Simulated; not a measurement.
Computed with an electronic-structure code, not measured. Plane-wave DFT: an element X is put into a periodic supercell of the crystal below and the atoms relax. X is one of the candidates, and is told by the neutral defect's formation energy over the elements (uncorrected), its moments where the run had spin, and its relaxed neighbours, eight at most.

```
cell
1.0
     4.6913   -3.8404    0.0000
     4.6913    3.8404    0.0000
     0.0000    0.0000    5.6494
Al La
4 4
Direct
  0.3065 0.6935 0.7500
  0.6935 0.3065 0.2500
  0.0000 0.0000 0.5000
  0.0000 0.0000 0.0000
  0.4874 0.1551 0.7500
  0.5126 0.8449 0.2500
  0.8449 0.5126 0.7500
  0.1551 0.4874 0.2500
```

| quantity | value |
| --- | --- |
| host atoms in supercell | 32 |
| functional | PBEsol |
| wave cutoff | 420 eV |
| k mesh | 3, 3, 3 |
| k shift | 0, 0, 0 mesh steps |
| gaussian smearing | 0.05 eV |
| start displacement | 0.03 angstrom |
| electrons started on | no chosen atoms |
| candidate elements | Ca, Sc, Sr, Eu, Gd, Yb |
| found formation energy | 1.74 eV |
| found moment change of cell | 0 muB |
| found largest move from host sites | 0.227 angstrom |
| found added atom moment | 0 muB |

```tsv
supercell vector	supercell times a (host cell vectors)	supercell times b (host cell vectors)	supercell times c (host cell vectors)
A	-1	1	-1
B	1	-1	-1
C	-1	-1	1
```

```tsv
change element	change kind	change place a (host cell vectors)	change place b (host cell vectors)	change place c (host cell vectors)
X	on Al	-0.6935	0.6935	-1.25
```

| found neighbour element | found neighbour distance (angstrom) |
| --- | --- |
| Al | 2.99 |
| Al | 2.994 |
| La | 3.195 |
| La | 3.197 |
| La | 3.271 |
| La | 3.271 |
| La | 3.387 |
| La | 3.389 |

Task: Which element is X?

Result: Yb.

Caveats: one random start near the defect, so other minima are possible; the supercell is small.

Wall times: PBEsol single point (32 atoms), 5.7 s; PBEsol cell relaxation (8 atoms), 17 s; PBEsol relaxation (32 atoms), 3.3 min. They ran on 8 threads of Intel Xeon 6975P-C (Granite Rapids). Launch command: `dft run input.yaml --threads 8 --pin off --max-ram 14336MiB --backend cpu --events-out ev --progress --plain --runs-dir out`. This isn't a like-for-like benchmark. The machines were shared, and the program was a development build.
